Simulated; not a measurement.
Runs of the program on ScB2. The structure is hexagonal, space group P6/mmm (No. 191). Conventional cell: a = 3.150 Å, b = 3.150 Å, c = 3.520 Å, α = 90.00°, β = 90.00°, γ = 120.00°. Sc (site symmetry 6/mmm) is surrounded by 12 B at 2.53 Å. Around B (site symmetry -6m2) lie 3 B at 1.82 Å.

```tsv
level	U	hubbard projectors	double counting	gap on the mesh (eV)	pressure (GPa)
PBEsol+U	Sc d U = 2 eV	ortho-atomic (the default)	fll (the default)	none	-2.3
PBEsol+U	Sc d U = 1 eV	ortho-atomic (the default)	fll (the default)	none	(b)
PBEsol+U	Sc d U = 6 eV	ortho-atomic (the default)	fll (the default)	none	(a)
PBEsol	-	-	-	none	-4.9
PBEsol+U	Sc d U = 4 eV	ortho-atomic (the default)	fll (the default)	none	0.4
PBEsol+U	Sc d U = 5 eV	ortho-atomic (the default)	fll (the default)	none	(c)
PBEsol+U	Sc d U = 8 eV	ortho-atomic (the default)	fll (the default)	none	6.7
PBEsol+U	Sc d U = 3 eV	ortho-atomic (the default)	fll (the default)	none	-1.0
```

Alike in all rows: task band structure; potentials or basis built-in PAW; no spin polarisation; cell as given; k mesh 10 × 10 × 8; cutoff (eV) 420; smearing fermi-dirac 0.05 eV.

Problem. Estimate the missing entries.

Solution. (a) 3.4; (b) -3.6; (c) 1.9.

Caveats: the PAW data sets come from PBE, with cores solved anew for the run's functional, which leaves a small shift of forces and pressure; U without spin polarisation on a metal has little footing (some runs); the U is typed as a test and isn't derived for this compound (some runs).

A gap of «none» marks a metal or a gap under the smearing width.

Wall times with 3 atoms in the input: PBEsol band structure, 0.87 s; PBEsol+U band structure (7 runs), 1.2 to 1.5 s each. They ran on 2 threads of AMD EPYC 9R45 (Zen 5). Launch command: `dft run input.yaml --threads 2 --pin off --max-ram 5632MiB --backend cpu --events-out ev --progress --plain --runs-dir out`. Each time covers all that its run computed. The hosts were shared with other jobs. The program was a development build.
